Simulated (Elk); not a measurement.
Crystal: ZnS.

```
CELL_PARAMETERS angstrom
0.00000 2.70200 2.70200
2.70200 0.00000 2.70200
2.70200 2.70200 0.00000
ATOMIC_POSITIONS crystal
Zn 0.75000 0.75000 0.75000
S 0.00000 0.00000 0.00000
```

Base run:

| Quantity | Value |
| --- | --- |
| Program | Elk 11.2.3 (patched build) |
| Functional | TB-mBJ |
| Potentials or basis | APW+lo |
| rgkmax | 8 |
| k mesh | 9 × 9 × 9 |
| Occupations | fermi-dirac, width 0.05 eV |
| Spin | no spin polarisation |

Its results: band gap on the k mesh 3.75 eV, direct.

**Question.** The run is repeated on the same cell with these changes: functional from TB-mBJ to PBE. What comes out?

**Answer.** Band gap on the k mesh 2.11 eV, direct.

Caveats: some core charge leaks from the spheres; this is a model potential without an energy functional, so only levels have meaning (some runs).

Wall times with 2 atoms in the input: PBE band structure, 41 s; TB-mBJ band structure, 3 min. They ran on 2 threads of Arm Neoverse V1. Launch command: `OMP_NUM_THREADS=2 elk`. Each time covers all that its run computed. The hosts were shared, so the times are rough.
